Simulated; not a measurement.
**Band structure of Sr**

```
Sr
1.0
     4.30120    0.00000    0.00000
    -2.15060    3.72495    0.00000
     0.00000    0.00000    7.04456
Sr
2
Direct
  0.33333 0.66667 0.25000
  0.66667 0.33333 0.75000
```

Atom numbers follow the list: Sr1, Sr2.

Structure from Materials Project entry mp-139 (possibly hypothetical), not relaxed further.

The calculation used DFT, r2SCAN, all-electron LAPW, scalar-relativistic.

Settings: a Γ-centred 11×11×6 k mesh, Fermi–Dirac smearing of 0.05 eV, basis error target 0.25 meV/atom, no spin polarisation.

Points in fractions of the reciprocal vectors of this cell: Γ (0, 0, 0), M (0.5, 0, 0), K (0.333, 0.333, 0), A (0, 0, 0.5), L (0.5, 0, 0.5), H (0.333, 0.333, 0.5). The path joins them by straight lines in the order Γ–M–K–Γ–A–L–H–A–L; legs that retrace an earlier one aren't tabulated. Energies are in eV from the Fermi level.

Is there a gap?

None at this level of theory (metallic, semimetallic, or a small gap that the functional closes).

List the levels between -20 and 0 eV at the symmetry points.


Γ: -19.47, -19.31 (×2), -19.29 (×2), -19.28, -3.85, -1.11, -0.13
M: -19.46, -19.43, -19.38, -19.36, -19.32, -19.32, -1.13, -0.64
K: -19.43, -19.40 (×2), -19.37, -19.35 (×2), -0.26 (×2), -0.19
A: -19.37 (×2), -19.30 (×4), -2.88 (×2)
L: -19.47 (×2), -19.34 (×2), -19.33 (×2), -0.78 (×2)
H: -19.44 (×2), -19.40 (×2), -19.32 (×2)

Timing: the run behind this (2 atoms in its input) took 15 s (wall time) on one thread of Arm Neoverse V2, with a peak memory of 0.38 GiB. Launch command: `dft run input.yaml --threads 1 --pin off --max-ram 2048MiB --backend cpu --events-out ev --progress --plain --runs-dir out`. The host was shared, so the time is rough. The program was a development build.
